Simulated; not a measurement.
**CSO: convergence with smearing width**

Input of the first run (smearing width 0.3 eV); the others differ in this setting and in those tied to it:

input.yaml

```yaml
crystal:
  lattice:
    - [3.2939890256, 1.9017854506, 2.0235195782]
    - [-3.2939890256, 1.9017854506, 2.0235195782]
    - [0.0, -3.8035709013, 2.0235195782]
  atoms:
    - { symbol: S, position: [0.537214, 0.541832, 0.538745] }
    - { symbol: O, position: [0.988302, 0.998034, 0.99781] }
    - { symbol: C, position: [0.803693, 0.807452, 0.796193] }
hamiltonian:
  xc: pbe
  pseudopotentials: { kind: nc }
kpoints:
  mp_grid: { grid: [5, 5, 5] }
scf:
  occupations: { method: gaussian, width: 0.3 }
output:
  forces: true
  stress: true
  eigenvalues: true
```

Potentials or basis: PseudoDojo standard (PBE files) with NC.

Launch:

```sh
$ dft run input.yaml --threads 2 --pin off --max-ram 5632MiB --backend cpu --events-out ev --progress --plain --runs-dir out
```

The cell isn't the ideal one: atoms moved at random, drawn with an rms of 0.05 Å.

The cell comes from a database or a generator and needn't be the stable form of this composition.

Hardware: 2 threads of Intel(R) Xeon(R) Processor @ 2.50GHz (Skylake/Cascade Lake), with other jobs on the host.

```csv
smearing width,"energy less the tightest run, at zero smearing (meV/atom)",SCF cycles,CPU time (s),peak memory (GiB)
0.3 eV,0.00,9,46,0.54
0.2 eV,0.00,9,48,0.54
0.15 eV,0.00,9,48,0.54
0.1 eV,0.00,9,49,0.54
0.05 eV,0.00,9,51,0.54
0.025 eV,0.00,9,50,0.54
0.01 eV,0.00,9,52,0.54
0.005 eV,0.00,9,52,0.54
```

Against the tightest run, the energy stays within 1 meV/atom from 0.3 eV on. The tightest run that finished is the yardstick and may itself not be fully converged.

Caveat, for the tightest run too: odd divisions of the mesh miss points on the zone boundary, where band edges often lie, so the gap on the mesh can be too wide.
